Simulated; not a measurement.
All numbers below come from DFT PBE, scalar-relativistic, plane waves, PAW. All cells share a 420 eV cutoff and Γ-centred k meshes spaced at most about 0.3 Å⁻¹ (about 0.25 or finer for metals, 2π included). No spin polarisation.

Temperature and zero-point effects are left out.

Compare these two cells of LiP, each relaxed at this level.

A.

```cif
data_structure
_symmetry_space_group_name_H-M 'P6_3/mmc'
_symmetry_Int_Tables_number 194
_cell_length_a 3.8287
_cell_length_b 3.8287
_cell_length_c 4.6447
_cell_angle_alpha 90.000
_cell_angle_beta 90.000
_cell_angle_gamma 120.000
_cell_volume 58.97
loop_
_atom_site_label
_atom_site_type_symbol
_atom_site_symmetry_multiplicity
_atom_site_Wyckoff_symbol
_atom_site_fract_x
_atom_site_fract_y
_atom_site_fract_z
_atom_site_occupancy
Li1 Li 2 a 0.00000 0.00000 0.00000 1
P1 P 2 d 0.33333 0.66667 0.75000 1
```

B.

```cif
data_structure
_symmetry_space_group_name_H-M 'P6_3/mmc'
_symmetry_Int_Tables_number 194
_cell_length_a 4.0914
_cell_length_b 4.0914
_cell_length_c 4.5768
_cell_angle_alpha 90.000
_cell_angle_beta 90.000
_cell_angle_gamma 120.000
_cell_volume 66.35
loop_
_atom_site_label
_atom_site_type_symbol
_atom_site_symmetry_multiplicity
_atom_site_Wyckoff_symbol
_atom_site_fract_x
_atom_site_fract_y
_atom_site_fract_z
_atom_site_occupancy
Li1 Li 2 d 0.66667 0.33333 0.25000 1
P1 P 2 a 0.00000 0.00000 0.00000 1
```

Task: Which arrangement of the elements on these sites is preferred, and by what margin?

Result: B is lower, by 0.45 eV/atom. The two share one framework of sites and differ in which element sits where. A has the nickel arsenide type, space group P6_3/mmc (No. 194), 14.7 Å³/atom and no gap on its mesh; B has the anti-nickel arsenide type, space group P6_3/mmc (No. 194), 16.6 Å³/atom and no gap. Counting P atoms around Li (those within 1.25 times the shortest such distance or 1.15 times the sum of covalent radii), A and B both have Li 6. B holds P–P chains (shortest 2.29 Å); in A the shortest P–P distance is 3.21 Å. The lower one is the more open, so pressure narrows the difference. In A, around Li lie 2 Li at 2.32 Å and 6 P at 2.50 Å; P has 6 Li at 2.50 Å. In B, Li is surrounded by 6 P at 2.62 Å; P has 2 P at 2.29 Å and 6 Li at 2.62 Å. Both come from invented guesses. The lowest form computed isn't among them: it has space group P2_1/c (No. 14), 15.7 Å³/atom, is reached from a cell as deposited in COD and lies 195 meV/atom below the best shown.
